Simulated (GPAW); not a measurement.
A run of GPAW 26.7.0:

Contents of run.py:

```python
from ase import Atoms
from ase.calculators.mixing import SumCalculator
from ase.filters import FrechetCellFilter
from ase.io import write
from ase.optimize import BFGS
from dftd4.ase import DFTD4
from gpaw import GPAW, PW, setup_paths

setup_paths.insert(0, '.')

atoms = Atoms(['W', 'Nb'],
              cell=[[1.61742925, -2.2736268592, 0.0],
                    [1.61742925, 2.2736268592, 0.0],
                    [0.0, 0.0, 4.5984946638]],
              scaled_positions=[[0.5, 0.5, 0.5],
                                [0.0, 0.0, 0.0]],
              pbc=True)

calc = GPAW(mode=PW(600),
            xc='PBEsol',
            kpts={'size': (7, 7, 4), 'gamma': True},
            occupations={'name': 'fermi-dirac', 'width': 0.05},
            nbands=26,
            convergence={'density': 1e-05, 'forces': 0.0001},
            maxiter=150,
            txt='gpaw.txt')
atoms.calc = SumCalculator([calc, DFTD4(method='pbesol')])
opt = BFGS(FrechetCellFilter(atoms), trajectory='relax.traj', logfile='-')
done = opt.run(fmax=0.02, steps=60)
calc.write('gs.gpw')
write('result.traj', atoms)
print('Converged:', done)
print('Cell:', atoms.cell.cellpar().round(4))
print('Volume:', round(atoms.get_volume(), 4))
print(atoms.get_scaled_positions().round(5))
```

Potentials or basis: PAW data sets generated in the run's folder for this functional, pw.

The run is started by

```console
$ gpaw-setup -f PBEsol Nb W
$ OMP_NUM_THREADS=1 python run.py
```

Hardware: 1 thread of Arm Neoverse V2 (shared host).

Estimate the wall time of this run.

Run time: 110 s on 1 thread of Arm Neoverse V2, with other jobs on the host, peak memory 0.27 GiB. Counts: scf iterations 65, plane waves 1145, bands 26, k points 48, ion steps 7.
